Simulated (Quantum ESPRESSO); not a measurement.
Crystal: TiAu.

```
Au Ti
1.0
     2.98648    0.00000    0.00000
    -1.49324    2.58636    0.00000
     0.00000    0.00000    4.55402
Au Ti
1 1
Direct
  0.33333 0.66667 0.50000
  0.00000 0.00000 0.00000
```

Measurements of this composition are mostly on another form, of space group No. 51.

* Program: Quantum ESPRESSO 7.5
* Task: phonons
* Functional: LDA
* Potentials or basis: GBRV 1.5 LDA
* Cutoff: 612 eV
* Density cutoff: 4898 eV
* k mesh: 8 × 8 × 5
* Occupations: gaussian, width 0.136 eV
* Spin: no spin polarisation
* Form of the LDA correlation: PZ81
* Mixing beta: 0.5
* Most SCF iterations: 120
* SCF threshold: 4e-10 Ry

The cell and the atoms were relaxed first, to 16.03 Å³/atom (a = 2.861 Å, b = 2.861 Å, c = 4.523 Å, α = 90.00°, β = 90.00°, γ = 120.00°), and the response was taken there.

```
Au Ti
1.0
     2.86071    0.00000    0.00000
    -1.43035    2.47744    0.00000
     0.00000    0.00000    4.52346
Au Ti
1 1
Direct
  0.33333 0.66667 0.50000
  0.00000 0.00000 0.00000
```

At Γ the optical frequencies are 125 125 228 cm⁻¹, at a pressure of 0.0 GPa.

Problem. How do the modes respond when the cell is scaled evenly, at fixed shape?

Solution. The highest mode has a Grüneisen parameter of 2.83. None of the listed modes softens on compression. Real pressure also changes the shape of this cell, most of all in layered crystals, so these aren't the shifts under hydrostatic load.

Frequencies at 99 % and 101 % of the volume (pressures 1.7 and -1.6 GPa), ions relaxed:
| mode | 99 % (cm⁻¹) | 101 % (cm⁻¹) | Grüneisen parameter |
| --- | --- | --- | --- |
| 4 | 127.2 | 123.3 | 1.56 |
| 5 | 127.2 | 123.3 | 1.56 |
| 6 | 234.5 | 221.6 | 2.83 |

Modes are matched by their order; those that don't vary smoothly over the three volumes are left out.

Caveat: the mesh is thin for the phonons of a metal.

The LDA phonon run behind this needed 13 min (wall time) on one thread of AMD EPYC 7R43 (Zen 3). The host was shared, so the time is rough.
